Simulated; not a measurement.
**AgBiS$_{2}$: input, output and frames of a trajectory**

All numbers below come from DFT PBE, scalar-relativistic, plane waves, PAW. Settings: plane waves to 420 eV, k-mesh 2×2×2 (shifted by 0.5, 0.5, 0.5 steps), Fermi–Dirac smearing 0.02 eV. The mesh is coarse. Spin–orbit coupling is left out, which matters for the heavy elements here. No spin polarisation.

16 atoms, starting at 1.00 times the perfect crystal's volume (space group R-3m, the cell as given, not relaxed at this level); constant energy, velocities drawn at 200 K, fixed cell; 16 steps of 6 fs. The run is short and not equilibrated. The time step is on the long side.

The run was cut off at its time limit.

Command:
```bash
dft run input.yaml --threads 4 --pin off --max-ram 5120MiB --backend cpu --events-out ev --progress --plain --runs-dir out
```

Input:
```yaml
crystal:
  lattice:
    - [0.0, -4.6762420436, -6.3696899791]
    - [-4.049744404, 2.3381210218, -6.3696899791]
    - [4.049744404, 2.3381210218, -6.3696899791]
  atoms:
    - { symbol: Ag, position: [0.0, 0.0, 0.5] }
    - { symbol: Ag, position: [0.0, 0.5, 0.0] }
    - { symbol: Ag, position: [0.5, 0.0, 0.0] }
    - { symbol: Ag, position: [0.5, 0.5, 0.5] }
    - { symbol: Bi, position: [0.5, 0.5, 0.0] }
    - { symbol: Bi, position: [0.5, 0.0, 0.5] }
    - { symbol: Bi, position: [0.0, 0.5, 0.5] }
    - { symbol: Bi, position: [0.0, 0.0, 0.0] }
    - { symbol: S, position: [0.252593, 0.252593, 0.752593] }
    - { symbol: S, position: [0.252593, 0.752593, 0.252593] }
    - { symbol: S, position: [0.752593, 0.252593, 0.252593] }
    - { symbol: S, position: [0.752593, 0.752593, 0.752593] }
    - { symbol: S, position: [0.747407, 0.747407, 0.247407] }
    - { symbol: S, position: [0.747407, 0.247407, 0.747407] }
    - { symbol: S, position: [0.247407, 0.747407, 0.747407] }
    - { symbol: S, position: [0.247407, 0.247407, 0.247407] }
basis:
  ecutwfc: 420
kpoints:
  mp_grid: { grid: [2, 2, 2], shift: [0.5, 0.5, 0.5] }
hamiltonian:
  xc: pbe
scf:
  occupations: { method: fermi_dirac, width: 0.02 }
  lower_state_search: "off"
  convergence: { dr2_threshold: 1.0e-07 }
output:
  forces: true
  stress: true
md:
  timestep: 6.0
  n_steps: 16
  ensemble: nve
  temperature: 200.0
  initial_velocities: maxwell_boltzmann
  seed: 13841
```

Output (its end):
```
...
SCF iter   2: F=—  HF=-87168.716423 eV  |F-HF|=—  |Δ(HF+E_count)|=   5.44e-4  Δρ=4.24e-4  dr2=1.03e-3  ethr=1.88e-6  ⟨swp⟩=1.0  Hψ=444  notcnv=0
SCF iter   3: F=—  HF=-87168.716292 eV  |F-HF|=—  |Δ(HF+E_count)|=   1.32e-4  Δρ=9.51e-5  dr2=3.35e-5  ethr=5.61e-7  ⟨swp⟩=2.0  Hψ=602  notcnv=0
SCF iter   4: F=—  HF=-87168.716135 eV  |F-HF|=—  |Δ(HF+E_count)|=   1.56e-4  Δρ=3.49e-5  dr2=3.89e-6  ethr=1.82e-8  ⟨swp⟩=2.0  Hψ=796  notcnv=0
SCF iter   5: F=—  HF=-87168.716136 eV  |F-HF|=—  |Δ(HF+E_count)|=   5.74e-7  Δρ=9.88e-6  dr2=3.15e-7  ethr=2.11e-9  ⟨swp⟩=2.0  Hψ=796  notcnv=0
SCF iter   6: F=-87168.716136 eV  HF=-87168.716136 eV  |F-HF|=2.88e-9  |Δ(HF+E_count)|=   2.00e-7  Δρ=2.90e-6  dr2=3.19e-8  ethr=5.43e-11  ⟨swp⟩=4.0  Hψ=1420  notcnv=0
SCF 5 converged in 6 iterations: F = -87168.716136 eV  dr2 = 3.19e-8
md step     4: t =    24.00 fs T =   156.4 K  F+E_penalty+E_count = -87168.71613623 eV  E_kin = 0.303250 eV  conserved = -87168.41288578 eV  P_inst = -0.2188 GPa (6 SCF iters)
iter 1 solved again at ethr=1.72e-9 eV; its pass at ethr=3.10e-3 eV (dr2=3.17e-6 eV) is discarded
SCF iter   1: F=—  HF=-87168.675725 eV  |F-HF|=—  |Δ(HF+E_count)|=         —  Δρ=2.82e-5  dr2=3.18e-6  ethr=1.72e-9  ⟨swp⟩=2.5  Hψ=1396  notcnv=0  defer=15
preconditioner: auto → Resta (q_TF=auto, 2.437 Å⁻¹)  ε∞=4.4  [insulator: Δε(μ)=1.116 eV  Ē_g=13.086 eV  σ=0.020 eV  W_gap=1.00  n_scr=82 (ndim 8)  ℏωp=24.1 eV  f_vac=0.001  D(μ)=0.00/eV (n_scr^D=0)  ε∞_Penn≈4.4]
SCF iter   2: F=—  HF=-87168.675702 eV  |F-HF|=—  |Δ(HF+E_count)|=   2.32e-5  Δρ=1.37e-5  dr2=7.06e-7  ethr=1.72e-9  ⟨swp⟩=2.0  Hψ=529  notcnv=0  defer=15
SCF iter   3: F=-87168.675702 eV  HF=-87168.675702 eV  |F-HF|=1.55e-8  |Δ(HF+E_count)|=   8.45e-8  Δρ=2.35e-6  dr2=3.23e-8  ethr=5.43e-11  ⟨swp⟩=4.0  Hψ=1724  notcnv=0
SCF 6 converged in 3 iterations: F = -87168.675702 eV  dr2 = 3.23e-8
md step     5: t =    30.00 fs T =   135.7 K  F+E_penalty+E_count = -87168.67570212 eV  E_kin = 0.263106 eV  conserved = -87168.41259649 eV  P_inst = -0.2299 GPa (3 SCF iters)
SCF iter   1: F=—  HF=-87168.635794 eV  |F-HF|=—  |Δ(HF+E_count)|=         —  Δρ=3.38e-5  dr2=5.68e-6  ethr=1.73e-8  ⟨swp⟩=5.0  Hψ=1047  notcnv=0  defer=55
preconditioner: auto → Resta (q_TF=auto, 2.437 Å⁻¹)  ε∞=4.4  [insulator: Δε(μ)=1.122 eV  Ē_g=13.085 eV  σ=0.020 eV  W_gap=1.00  n_scr=82 (ndim 8)  ℏωp=24.1 eV  f_vac=0.001  D(μ)=0.00/eV (n_scr^D=0)  ε∞_Penn≈4.4]
```

Frames along the run (Å, eV/Å; dE is the potential energy from the first frame):

```xyz
16
Lattice="0.000 -4.676 -6.370 -4.050 2.338 -6.370 4.050 2.338 -6.370" Properties=species:S:1:pos:R:3:forces:R:3 pbc="T T T" time_fs=0.00 dE_eV=0.0000 T_K=200
Ag    2.025    1.169   -3.185    0.000    0.000    0.000
Ag   -2.025    1.169   -3.185    0.000    0.000    0.000
Ag    0.000   -2.338   -3.185    0.000    0.000    0.000
Ag    0.000    0.000   -9.555    0.000    0.000    0.000
Bi   -2.025   -1.169   -6.370    0.000    0.000    0.000
Bi    2.025   -1.169   -6.370    0.000    0.000    0.000
Bi    0.000    2.338   -6.370    0.000    0.000    0.000
Bi    0.000    0.000    0.000    0.000    0.000    0.000
S     2.025    1.169   -8.012    0.000    0.000   -0.183
S    -2.025    1.169   -8.012    0.000    0.000   -0.183
S     0.000   -2.338   -8.012    0.000    0.000   -0.183
S     0.000    0.000  -14.381    0.000    0.000   -0.183
S    -2.025   -1.169  -11.097    0.000    0.000    0.183
S     2.025   -1.169  -11.097    0.000    0.000    0.183
S     0.000    2.338  -11.097    0.000    0.000    0.183
S     0.000    0.000   -4.728    0.000    0.000    0.183
16
Lattice="0.000 -4.676 -6.370 -4.050 2.338 -6.370 4.050 2.338 -6.370" Properties=species:S:1:pos:R:3:forces:R:3 pbc="T T T" time_fs=6.00 dE_eV=0.0039 T_K=198
Ag    2.030    1.162   -3.172    0.002    0.029   -0.022
Ag   -2.030    1.174   -3.166    0.002   -0.002   -0.032
Ag    0.006   -2.342   -3.190   -0.014   -0.009    0.007
Ag   -0.008   -0.004   -9.558    0.019    0.000   -0.013
Bi   -2.023   -1.167   -6.375   -0.055   -0.060    0.042
Bi    2.018   -1.163   -6.363    0.076   -0.046   -0.019
Bi   -0.001    2.328   -6.375    0.036    0.104    0.060
Bi   -0.002    0.002   -0.008   -0.017    0.013    0.086
S     2.021    1.176   -8.019    0.017   -0.021   -0.160
S    -2.001    1.184   -7.999   -0.059   -0.028   -0.245
S     0.003   -2.343   -8.007    0.017    0.034   -0.213
S     0.017    0.021  -14.401   -0.053   -0.071   -0.095
S    -2.016   -1.165  -11.089   -0.012   -0.002    0.119
S     2.023   -1.160  -11.092    0.027   -0.019    0.137
S     0.004    2.352  -11.101   -0.006   -0.029    0.172
S     0.003   -0.024   -4.724    0.020    0.106    0.177
16
Lattice="0.000 -4.676 -6.370 -4.050 2.338 -6.370 4.050 2.338 -6.370" Properties=species:S:1:pos:R:3:forces:R:3 pbc="T T T" time_fs=12.00 dE_eV=0.0207 T_K=189
Ag    2.034    1.155   -3.160    0.003    0.058   -0.044
Ag   -2.035    1.179   -3.148    0.006   -0.006   -0.066
Ag    0.011   -2.347   -3.196   -0.030   -0.017    0.011
Ag   -0.015   -0.008   -9.561    0.040    0.001   -0.024
Bi   -2.021   -1.166   -6.379   -0.107   -0.117    0.082
Bi    2.011   -1.157   -6.357    0.147   -0.090   -0.036
Bi   -0.001    2.318   -6.381    0.078    0.202    0.128
Bi   -0.004    0.004   -0.016   -0.034    0.023    0.167
S     2.018    1.182   -8.028    0.032   -0.042   -0.126
S    -1.978    1.199   -7.988   -0.122   -0.062   -0.297
S     0.006   -2.348   -8.004    0.034    0.069   -0.228
S     0.033    0.041  -14.422   -0.104   -0.127   -0.004
S    -2.006   -1.162  -11.078   -0.023   -0.003    0.045
S     2.022   -1.151  -11.086    0.054   -0.034    0.080
S     0.008    2.366  -11.102   -0.012   -0.057    0.149
S     0.007   -0.048   -4.719    0.037    0.202    0.161
16
Lattice="0.000 -4.676 -6.370 -4.050 2.338 -6.370 4.050 2.338 -6.370" Properties=species:S:1:pos:R:3:forces:R:3 pbc="T T T" time_fs=18.00 dE_eV=0.0488 T_K=175
Ag    2.039    1.149   -3.148    0.005    0.087   -0.065
Ag   -2.040    1.184   -3.130    0.014   -0.011   -0.101
Ag    0.017   -2.351   -3.201   -0.048   -0.023    0.014
Ag   -0.023   -0.012   -9.565    0.062    0.004   -0.033
Bi   -2.019   -1.164   -6.384   -0.154   -0.168    0.121
Bi    2.004   -1.151   -6.351    0.213   -0.132   -0.050
Bi   -0.002    2.308   -6.386    0.125    0.289    0.202
Bi   -0.005    0.006   -0.024   -0.050    0.030    0.239
S     2.015    1.188   -8.038    0.046   -0.062   -0.083
S    -1.956    1.213   -7.981   -0.189   -0.101   -0.335
S     0.010   -2.352   -8.004    0.049    0.103   -0.229
S     0.048    0.060  -14.443   -0.150   -0.169    0.088
S    -1.998   -1.158  -11.068   -0.035   -0.005   -0.035
S     2.022   -1.142  -11.078    0.080   -0.045    0.015
S     0.013    2.378  -11.102   -0.015   -0.083    0.117
S     0.011   -0.069   -4.712    0.049    0.285    0.135
16
Lattice="0.000 -4.676 -6.370 -4.050 2.338 -6.370 4.050 2.338 -6.370" Properties=species:S:1:pos:R:3:forces:R:3 pbc="T T T" time_fs=24.00 dE_eV=0.0851 T_K=156
Ag    2.044    1.143   -3.136    0.006    0.115   -0.086
Ag   -2.045    1.188   -3.112    0.024   -0.019   -0.136
Ag    0.022   -2.356   -3.207   -0.065   -0.024    0.016
Ag   -0.030   -0.017   -9.568    0.085    0.007   -0.038
Bi   -2.017   -1.163   -6.388   -0.193   -0.209    0.156
Bi    1.998   -1.145   -6.345    0.270   -0.169   -0.063
Bi   -0.002    2.298   -6.391    0.171    0.365    0.275
Bi   -0.007    0.008   -0.031   -0.064    0.032    0.300
S     2.013    1.193   -8.049    0.057   -0.079   -0.035
S    -1.937    1.226   -7.977   -0.253   -0.142   -0.358
S     0.014   -2.355   -8.006    0.060    0.133   -0.217
S     0.061    0.077  -14.462   -0.190   -0.197    0.178
S    -1.989   -1.155  -11.057   -0.047   -0.009   -0.115
S     2.022   -1.134  -11.071    0.102   -0.053   -0.054
S     0.016    2.390  -11.101   -0.017   -0.106    0.076
S     0.016   -0.087   -4.703    0.053    0.354    0.101
16
Lattice="0.000 -4.676 -6.370 -4.050 2.338 -6.370 4.050 2.338 -6.370" Properties=species:S:1:pos:R:3:forces:R:3 pbc="T T T" time_fs=30.00 dE_eV=0.1255 T_K=136
Ag    2.049    1.137   -3.124    0.006    0.143   -0.108
Ag   -2.050    1.193   -3.094    0.038   -0.029   -0.172
Ag    0.028   -2.361   -3.212   -0.080   -0.021    0.017
Ag   -0.037   -0.021   -9.572    0.110    0.013   -0.040
Bi   -2.016   -1.162   -6.393   -0.225   -0.239    0.186
Bi    1.992   -1.140   -6.339    0.320   -0.201   -0.074
Bi   -0.002    2.290   -6.396    0.213    0.426    0.340
Bi   -0.009    0.010   -0.038   -0.074    0.031    0.347
S     2.011    1.197   -8.061    0.066   -0.093    0.016
S    -1.920    1.238   -7.978   -0.310   -0.184   -0.363
S     0.019   -2.356   -8.010    0.067    0.157   -0.191
S     0.073    0.092  -14.480   -0.223   -0.213    0.264
S    -1.981   -1.151  -11.048   -0.060   -0.014   -0.192
S     2.023   -1.127  -11.064    0.118   -0.059   -0.122
S     0.020    2.401  -11.099   -0.017   -0.125    0.032
S     0.021   -0.101   -4.693    0.050    0.406    0.060
```

Run times: of two timed runs behind this (inputs of 16 atoms; 1 unconverged or failed), the shorter lasted 12 s of wall time and the longer 5 min, on 4 threads (processor not recorded). The program was a development build.
